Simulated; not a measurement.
# MnSe (F-43m): majority and minority states

```yaml
crystal:
  lattice:
    - [0.00000, 2.91000, 2.91000]
    - [2.91000, 0.00000, 2.91000]
    - [2.91000, 2.91000, 0.00000]
  atoms:
    - { symbol: Mn, position: [0.00000, 0.00000, 0.00000] }
    - { symbol: Se, position: [0.25000, 0.25000, 0.25000] }
```

The source of the geometry is a structure as deposited in COD; atoms and cell stay fixed.

Functional, mesh and filling: PBE, 11×11×11 k mesh, Fermi–Dirac smearing of 0.03 eV. LAPW is all-electron LAPW. Site moments are integrated in spheres about the atoms. Start moments (μB): Mn1 4. DFT+U (Dudarev's form): U = 3.0 eV on Mn d.

Give the density of states by spin, smoothed by a Gaussian of 0.15 eV.


```csv
E − E_F (eV),majority (states/eV/cell),minority (states/eV/cell)
-7.00,0.00,0.00
-6.75,0.11,0.00
-6.50,1.23,0.00
-6.25,3.53,0.00
-6.00,3.89,0.00
-5.75,2.67,0.00
-5.50,3.51,0.01
-5.25,3.96,0.18
-5.00,1.26,0.90
-4.75,0.85,1.55
-4.50,0.80,0.77
-4.25,0.56,0.44
-4.00,0.39,0.72
-3.75,0.36,0.87
-3.50,0.62,1.22
-3.25,0.76,2.35
-3.00,0.81,2.43
-2.75,0.95,0.55
-2.50,0.96,0.01
-2.25,0.94,0.00
-2.00,0.92,0.00
-1.75,0.90,0.00
-1.50,0.80,0.00
-1.25,0.55,0.00
-1.00,0.37,0.00
-0.75,0.23,0.00
-0.50,0.09,0.00
-0.25,0.01,0.00
0.00,0.00,0.00
0.25,0.00,0.01
0.50,0.00,0.25
0.75,0.00,0.80
1.00,0.01,1.03
1.25,0.02,1.76
1.50,0.03,3.08
1.75,0.05,3.35
2.00,0.10,2.50
2.25,0.25,2.67
2.50,0.44,2.40
2.75,0.58,1.32
3.00,0.65,0.60
3.25,0.65,0.35
3.50,0.57,0.38
3.75,0.51,0.40
4.00,0.45,0.48
4.25,0.39,0.60
4.50,0.69,0.65
```
Site moments (μB): Mn1 4.55, Se2 0.06. Cell moment 5.00 μB.

Löwdin populations of d and f shells (filled inner shells left out):

```tsv
shell	up	down
Mn1 3d	4.97	0.30
```

In at least one run the program's final test of stability wasn't made or came to no verdict. None of this fixes the real material's magnetic order: only patterns that fit the cell were computed, at zero temperature, with a functional that can overstate moments.

The run behind this (2 atoms in its input) took 76 s of wall time on one thread of Intel Xeon Platinum 8175M (Skylake/Cascade Lake), with a peak memory of 0.58 GiB. Launch command: `dft run input.yaml --threads 1 --pin off --max-ram 3072MiB --backend cpu --events-out ev --progress --plain --runs-dir out`. The host was shared, and the program was a development build.
